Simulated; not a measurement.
Zn: the effect of functional

Zn:

```xyz
1
Lattice="-1.5585 1.5585 1.5585 1.5585 -1.5585 1.5585 1.5585 1.5585 -1.5585" Properties=species:S:1:pos:R:3 pbc="T T T"
Zn    0.0000    0.0000    0.0000
```

This isn't the form of Zn at room conditions, which is hcp.

The cell isn't the ideal one: volume scaled by 0.98.

Alike in all runs:

| Item | Value |
| --- | --- |
| Program | unnamed code |
| Task | single point |
| Potentials or basis | all-electron LAPW, scalar-relativistic |
| Cutoff | 257 eV (chosen from the basis error) |
| Basis error allowed | 0.001 eV/atom |
| k mesh | 12 × 12 × 12 |
| Occupations | fermi-dirac, width 0.05 eV |
| Spin | no spin polarisation |

| functional | pressure (GPa) |
| --- | --- |
| LDA | ? |
| PBEsol | -4.1 |
| r2SCAN | -3.9 |

Problem. What does the run with functional LDA give?

Solution. Pressure -7.3 GPa.

Wall-clock times: LDA single point, 4.3 s; PBEsol single point, 4.6 s; r2SCAN single point, 5 s. They ran on one thread of Arm Neoverse V1. The times give a sense of scale, and aren't a controlled comparison. The hosts were shared with other jobs. The program was a development build.
